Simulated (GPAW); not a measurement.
# CaNi2 (Fd-3m) in GPAW: single point with PBE

Aim: the single point of CaNi2 with PBE.

All numbers are computed with GPAW 26.7.0; they aren't measurements. Logs are shortened: lines on timing, memory, paths and dates and some standing lists are left out, and cuts for length are marked. The log counts tension as positive stress, the text compression.

**1. The structure**

It takes space group Fd-3m (No. 227, cubic). The conventional cell has a = 7.125 Å, b = 7.125 Å, c = 7.125 Å, α = 90.00°, β = 90.00°, γ = 90.00°. Around Ni (site symmetry -3m) lie 6 Ni at 2.52 Å. Around Ca (site symmetry -43m) lie 12 Ni at 2.95 Å and 4 Ca at 3.09 Å.

The cell is a database's computed one.

**2. Single point, PBE, collinear spin, ferromagnetic start**

run.py reads:

```python
from ase.dft.bandgap import bandgap
from ase.io import write
from ase.spacegroup import crystal
from ase.units import GPa
from gpaw import GPAW, PW

# Ni 16d
# Ca 8a
atoms = crystal(['Ni', 'Ca'],
                basis=[[0.375, 0.875, 0.125],
                       [0.25, 0.25, 0.25]],
                spacegroup=227, setting=1,  # Fd-3m
                cellpar=[7.12532977, 7.12532977, 7.12532977, 90.0, 90.0, 90.0],
                primitive_cell=True)
atoms.set_initial_magnetic_moments([1.0, 1.0, 1.0, 1.0, 0.0, 0.0])

calc = GPAW(mode=PW(600),
            xc='PBE',
            kpts={'size': (10, 10, 10), 'gamma': True},
            occupations={'name': 'fermi-dirac', 'width': 0.05},
            nbands=69,
            convergence={'density': 1e-05, 'energy': 1e-05},
            maxiter=50,
            txt='gpaw.txt')
atoms.calc = calc
energy = atoms.get_potential_energy()
forces = atoms.get_forces()
stress = atoms.get_stress()
calc.write('gs.gpw')
write('result.traj', atoms)
print(f'Energy: {energy:.6f} eV')
print('Forces (eV/A):')
print(forces.round(4))
print('Stress (GPa):', (stress / GPa).round(3))
print('Moments:', calc.get_magnetic_moments().round(3))
print('Fermi level:', round(calc.get_fermi_level(), 4), 'eV')
print(f'Gap: {bandgap(calc)[0]:.4f} eV, direct: {bandgap(calc, direct=True)[0]:.4f} eV')
```

Potentials or basis: GPAW PAW data sets (gpaw-data 1.2.1), pw.

Started as:

```bash
$ OMP_NUM_THREADS=1 python run.py
```

gpaw.txt:

```text
__  _  _
 | _ |_)|_||  |
 |__||  | ||/\| - 26.7.0

Input parameters:
  mode=PW(ecut=600.0),
  convergence={'density': 1e-05, 'energy': 1e-05},
  kpts=MonkhorstPack(size=(10, 10, 10), gamma=True),
  maxiter=50,
  nbands=69,
  occupations=Occupations(name='fermi-dirac', width=0.05),
  xc=XC(name='PBE')

Diagonalizing LCAO Hamiltonian
Converting LCAO to pw mode

                     Ni
               Ni
                Ni
                    Ni
             Ca

       Ca

Atoms  # Å, Bohr magnetons
|   | symbol |        x |        y |        z |    initial magnetic moments |
|---|--------|----------|----------|----------|-----------------------------|
| 0 |     Ni | 4.453331 | 4.453331 | 4.453331 | ( 0.0000,  0.0000,  1.0000) |
| 1 |     Ni | 2.671999 | 2.671999 | 4.453331 | ( 0.0000,  0.0000,  1.0000) |
| 2 |     Ni | 2.671999 | 4.453331 | 2.671999 | ( 0.0000,  0.0000,  1.0000) |
| 3 |     Ni | 4.453331 | 2.671999 | 2.671999 | ( 0.0000,  0.0000,  1.0000) |
| 4 |     Ca | 1.781332 | 1.781332 | 1.781332 | ( 0.0000,  0.0000,  0.0000) |
| 5 |     Ca | 0.000000 | 0.000000 | 0.000000 | ( 0.0000,  0.0000,  0.0000) |

Unit cell  # Å
| periodic |        x |        y |        z |  lengths |    angles |
|----------|----------|----------|----------|----------|-----------|
|      yes | 0.000000 | 3.562665 | 3.562665 | 5.038369 | 60.000000 |
|      yes | 3.562665 | 0.000000 | 3.562665 | 5.038369 | 60.000000 |
|      yes | 3.562665 | 3.562665 | 0.000000 | 5.038369 | 60.000000 |

Number of symmetries: 24
Symmetry operations  # r_c * U_cc + t_c -> r_c
|    | kind |            matrix            |
|----|------|------------------------------|
|  0 |  E   |  1, 0, 0,  0, 1, 0,  0, 0, 1 |
|  1 |  σ   |  1, 0, 0,  0, 0, 1,  0, 1, 0 |
|  2 |  σ   |  1, 0,-1,  0, 1,-1,  0, 0,-1 |
|  3 |  C3  |  1, 0,-1,  0, 0,-1,  0, 1,-1 |
|  4 |  C3  |  1,-1, 0,  0,-1, 1,  0,-1, 0 |
|  5 |  σ   |  1,-1, 0,  0,-1, 0,  0,-1, 1 |
|  6 |  σ   |  0, 1, 0,  1, 0, 0,  0, 0, 1 |
|  7 |  C3  |  0, 1, 0,  0, 0, 1,  1, 0, 0 |
|  8 |  C2  |  0, 1,-1,  1, 0,-1,  0, 0,-1 |
|  9 |  S4  |  0, 1,-1,  0, 0,-1,  1, 0,-1 |
| 10 |  C3  |  0, 0, 1,  1, 0, 0,  0, 1, 0 |
| 11 |  σ   |  0, 0, 1,  0, 1, 0,  1, 0, 0 |
| 12 |  S4  |  0, 0,-1,  1, 0,-1,  0, 1,-1 |
| 13 |  C3  |  0, 0,-1,  0, 1,-1,  1, 0,-1 |
| 14 |  S4  |  0,-1, 1,  1,-1, 0,  0,-1, 0 |
| 15 |  C2  |  0,-1, 1,  0,-1, 0,  1,-1, 0 |
| 16 |  C3  |  0,-1, 0,  1,-1, 0,  0,-1, 1 |
| 17 |  S4  |  0,-1, 0,  0,-1, 1,  1,-1, 0 |
| 18 |  S4  | -1, 1, 0, -1, 0, 1, -1, 0, 0 |
| 19 |  C3  | -1, 1, 0, -1, 0, 0, -1, 0, 1 |
| 20 |  C3  | -1, 0, 1, -1, 1, 0, -1, 0, 0 |
| 21 |  S4  | -1, 0, 1, -1, 0, 0, -1, 1, 0 |
| 22 |  σ   | -1, 0, 0, -1, 1, 0, -1, 0, 1 |
| 23 |  C2  | -1, 0, 0, -1, 0, 1, -1, 1, 0 |

BZ-sampling:
  Number of BZ points: 1000
  Number of IBZ points: 47

  Monkhorst-Pack size: [10, 10, 10]
  Monkhorst-Pack shift: [0.05, 0.05, 0.05]

K-points  # in reciprocal-cell coordinates
[... 87 lines left out ...]

Reference energy: -202493.732253  # eV

eigensolver:
  PPCG
  Converge bands: occupied
  niter=2

density mixing:
  MSR1-Mixer
  Pratt-step length: 0.05
  Maximum mixing coefficient: 0.75
  Old densities: 10
  SVD Regularization: 0.005
  Good broyden scale: 1.0
  Trust region scale: 1.0
  Backstep threshold: 4.0
  History deletion threshold: 6.0
  Fourier metric: weight=20.0, sigma=0.015

occupation numbers:
  Fermi-Dirac:
    width: 0.0500  # eV

poisson solver:
  ecut: 4800.0  # eV

xc functional:
  name: PBE with 2 nearest neighbor stencil

convergence criteria:
- Maximum integral of absolute [dens]ity change: 1e-05 electrons / valence electron
- Maximum [total energy] change in last 3 cyles: 1e-05 eV / valence electron
- Maximum integral of absolute [eigenst]ate change: 4e-08 eV^2 / valence electron
maximum number of iterations: 50

SCF iterations
|iter     | |      energy | eigst |  dens |  magmom |
|---------|-|-------------|-------|-------|---------|
|iter:   1| |  -34.062205 | +0.71 |       |  +4.0105|
|iter:   2| |  -33.968800 | -0.18 | -1.01 |  +3.8534|
|iter:   3| |  -33.909621 | -1.25 | -1.21 |  +3.4668|
|iter:   4| |  -34.103769 | -2.27 | -1.40 |  +2.6558|
|iter:   5| |  -34.273292 | -2.54 | -1.62 |  +1.7872|
|iter:   6| |  -34.325086 | -2.72 | -1.89 |  +0.8966|
|iter:   7| |  -34.334947 | -3.45 | -2.12 |  +0.5253|
|iter:   8| |  -34.346423 | -3.43 | -2.15 |  +0.1890|
|iter:   9| |  -34.344239 | -3.56 | -2.31 |  -0.0504|
|iter:  10| |  -34.344075 | -4.62 | -2.79 |  -0.0492|
|iter:  11| |  -34.344168c| -5.78 | -3.47 |  -0.0130|
|iter:  12| |  -34.344174c| -6.50 | -3.89 |  +0.0046|
|iter:  13| |  -34.344172c| -7.27 | -4.28 |  +0.0065|
|iter:  14| |  -34.344173c| -7.25 | -4.41 |  +0.0054|
|iter:  15| |  -34.344178c| -7.62c| -4.58 |  +0.0022|
|iter:  16| |  -34.344177c| -7.70c| -5.06c|  +0.0006|

Converged in 16 steps
Energy contributions relative to reference atoms: (reference = -202493.732253)

Energy contributions:
  Kinetic:          30.061381
  Coulomb:         -13.591498
  Zero:             -0.794249
  External:          0.000000
  Xc:              -49.995515
  Entropy:          -0.048592
  Spinorbit:         0.000000
  ----------------------------
  Free energy:     -34.368473
  Extrapolated:    -34.344177

dipole moment: (-32.749968, -32.749968, -32.749968)  # |e|*Ang

Total magnetic moment: (0.000000, 0.000000, 0.000556)

Local magnetic moments
|        x |        y |         z |
|----------|----------|-----------|
| 0.000000 | 0.000000 |  0.000153 |  # Ni   0
| 0.000000 | 0.000000 |  0.000153 |  # Ni   1
| 0.000000 | 0.000000 |  0.000153 |  # Ni   2
| 0.000000 | 0.000000 |  0.000153 |  # Ni   3
| 0.000000 | 0.000000 | -0.000002 |  # Ca   4
| 0.000000 | 0.000000 | -0.000002 |  # Ca   5

Fermi level: 7.471
Eigenvalues  # (at kpt = [0.000, 0.000, 0.000])
| band index |      eig [eV] | occ [0-1] |      eig [eV] | occ [0-1] |
|------------|---------------|-----------|---------------|-----------|
|          0 |       -55.958 |     1.000 |       -55.958 |     1.000 |
|        ... |               |           |               |           |
|         30 |         6.652 |     1.000 |         6.652 |     1.000 |
|         31 |         6.652 |     1.000 |         6.652 |     1.000 |
|         32 |         6.652 |     1.000 |         6.652 |     1.000 |
|         33 |         6.702 |     1.000 |         6.702 |     1.000 |
|         34 |         6.702 |     1.000 |         6.702 |     1.000 |
|         35 |         6.702 |     1.000 |         6.702 |     1.000 |
[... 8 lines left out ...]
|         44 |         8.022 |     0.000 |         8.022 |     0.000 |
|         45 |         8.022 |     0.000 |         8.022 |     0.000 |
|        ... |               |           |               |           |
|         68 |        25.425 |     0.000 |        25.427 |     0.000 |

No gap
No difference between direct/indirect transitions

Forces  # eV/Ang
|        x |        y |        z |
|----------|----------|----------|
| -0.00004 | -0.00004 | -0.00004 |  # Ni   0
|  0.00004 |  0.00004 | -0.00004 |  # Ni   1
|  0.00004 | -0.00004 |  0.00004 |  # Ni   2
| -0.00004 |  0.00004 |  0.00004 |  # Ni   3
|  0.00000 |  0.00000 | -0.00000 |  # Ca   4
| -0.00000 |  0.00000 | -0.00000 |  # Ca   5

Stress tensor  # eV/Ang^3
|         x |         y |         z |
|-----------|-----------|-----------|
| -0.022222 | -0.000000 |  0.000000 |
| -0.000000 | -0.022222 |  0.000000 |
|  0.000000 |  0.000000 | -0.022222 |

# Writing to gs.gpw (mode='')
```

stdout:

```text
Energy: -34.344177 eV
Forces (eV/A):
[[-0. -0. -0.]
 [ 0.  0. -0.]
 [ 0. -0.  0.]
 [-0.  0.  0.]
 [ 0.  0. -0.]
 [-0.  0. -0.]]
Stress (GPa): [-3.56 -3.56 -3.56  0.    0.   -0.  ]
Moments: [ 0.  0.  0.  0. -0. -0.]
Fermi level: 7.4708 eV
Gap: 0.0000 eV, direct: 0.0000 eV
```

It took 14 min on 1 thread of Arm Neoverse V1, shared host; peak memory 0.55 GiB.

What came out:

| Quantity | Value |
| --- | --- |
| Free energy | -34.3685 eV |
| Pressure | 3.6 GPa |
| Band gap on the k mesh | none (metal or under the smearing width) |
| Net moment | 0.00 μB per cell |

Caveat: the stock nickel data set gives pressures a few GPa off other programs.
